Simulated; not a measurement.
The elements of this relaxed crystal are hidden behind letters.

```
lattice vectors (Å)
   2.8030    0.0000    0.0000
   0.0000    2.8030    0.0000
   0.0000    0.0000    7.6759
fractional positions
X 0.0000 0.0000 0.5000
X 0.5000 0.5000 0.2228
X 0.5000 0.5000 0.7772
Z 0.0000 0.0000 0.0000
```

All numbers below come from DFT PBE, scalar-relativistic, plane waves, PAW. The final run on the 4-atom cell used 420 eV, a Γ-centred 16×16×6 mesh, 0.10 eV smearing and no spin polarisation.

| Item | Value |
| --- | --- |
| Space group | P4/mmm (No. 123) |
| Conventional cell | a = 2.803 Å, c = 7.676 Å |
| Volume per atom | 15.08 Å³ |
| Density | 3.98 g/cm³ |
| Formation energy | −0.09 eV/atom |
| Gap on the 16×16×6 mesh of the 4-atom cell | 0 eV (a metal) |

Energies are uncorrected and count from the elements' standard states at the same level.

Question: X is a p-block element of period 3 and Z is a d-block element of period 4. Which elements are they?

Answer: X = Al, Z = Cu, so the formula is Al3Cu. Density times volume gives a mean mass of 3.98 × 15.08/1.6605 = 36.1 u per atom, and this set has 36.1 u. Al on a site of symmetry 4/mmm is surrounded by 12 Al at 2.80–2.91 Å; Al on a site of symmetry 4mm is surrounded by 4 Cu at 2.62 Å and 8 Al at 2.80–2.91 Å; Cu is surrounded by 8 Al at 2.62 Å and 4 Cu at 2.80 Å. Other sets within the hints have nearly the same mass, so mass alone doesn't settle it; this one was computed.

Symmetry constrained the relaxation, so the result can be a saddle point.

Wall times with 4 atoms in the input, where recorded: PBE single point, 1.4 s; PBE cell relaxation, 49 s. They ran on one thread of Arm Neoverse V2. Launch command: `dft run input.yaml --threads 1 --pin off --max-ram 2560MiB --backend cpu --events-out ev --progress --plain --runs-dir out`. Each time covers all that its run computed. The hosts were shared, so the times are rough. The program was a development build.
